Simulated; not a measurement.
Al2O3, space group R3m, cell relaxations under several functionals

Computed with an electronic-structure code, Python API.

Notebook, run cell by cell (the value of a cell's last expression is shown):

```python
import dft as az
import numpy as np
from pymatgen.core import Lattice, Structure
from pymatgen.io.ase import AseAtomsAdaptor
```

```python
def edges_and_angles(cell):
    cell = np.asarray(cell)
    a, b, c = np.linalg.norm(cell, axis=1)
    cosines = cell[1] @ cell[2] / (b * c), cell[0] @ cell[2] / (a * c), cell[0] @ cell[1] / (a * b)
    return (a, b, c, *np.degrees(np.arccos(cosines)))
```

```python
pmg_structure = Structure(
    Lattice([[1.500843, 0.866512, 5.766714], [-1.500843, 0.866512, 5.766714], [0.0, -1.733025, 5.766714]]),
    ["Al", "Al", "O", "O", "O"],
    [
        [0.807061, 0.807061, 0.807061],
        [0.30674, 0.30674, 0.30674],
        [0.971827, 0.971827, 0.971827],
        [0.417876, 0.417876, 0.417876],
        [0.193495, 0.193495, 0.193495],
    ],
)
al2o3 = az.Crystal.from_ase(AseAtomsAdaptor.get_atoms(pmg_structure))

[site.symbol for site in al2o3.resolved().sites]
```

    ['Al', 'Al', 'O', 'O', 'O']

```python
setup = al2o3.calculation()
setup = setup.kpoints(8, 8, 8, center="gamma").occupations("Fixed")
setup = setup.relax(cell=True)
```

```python
levels = [("r2scan", "d4"), ("pbesol", "none"), ("blyp", "d3bj")]
print("level            a       b       c    alpha   beta  gamma  V/atom  steps")
for name, dispersion in levels:
    seen = []
    run = setup.functional(name, dispersion=dispersion).session().plan()
    done = run.execute(on_event=lambda e: seen.append(e) if e["event"] == "relax_step" else None)
    cell = done.lattice.cell_ang
    label = name if dispersion == "none" else f"{name}+{dispersion}"
    print("{:13s} {:7.4f} {:7.4f} {:7.4f} {:6.2f} {:6.2f} {:6.2f}".format(label, *edges_and_angles(cell)), f"{abs(np.linalg.det(cell)) / len(done.lattice.sites):7.3f} {len(seen):5d}")
```

    level            a       b       c    alpha   beta  gamma  V/atom  steps
    DeckWarning: basis.ecutwfc = 500 eV, auto-derived from the records' recommended cutoffs: set by Al (their level for a meta-GGA)
    r2scan+d4      6.0181  6.0181  6.0181  28.83  28.83  28.83   8.964     5
    DeckWarning: basis.ecutwfc = 420 eV, auto-derived from the records' recommended cutoffs: set by Al (normal level)
    pbesol         6.0312  6.0312  6.0312  28.96  28.96  28.96   9.096     7
    blyp+d3bj      6.0488  6.0488  6.0488  28.82  28.82  28.82   9.098     7

From smallest to largest: r2SCAN+D4 (8.96 Å³ an atom, -0.4 % against the start), PBEsol (9.10 Å³ an atom, +1.1 % against the start) and BLYP+D3BJ (9.10 Å³ an atom, +1.1 % against the start). The spread is 1.5 % in volume.

Notes:
- Edges and angles are those of the cell as typed, here a primitive one, not of the conventional cell.
- This cell is a computed structure, which may not be the phase found in nature.
- Warnings are shown shortened and without file and line.
- Hardware and time: 91 s on 1 thread of Arm Neoverse V2, with other jobs on the host, peak memory 0.6 GiB.
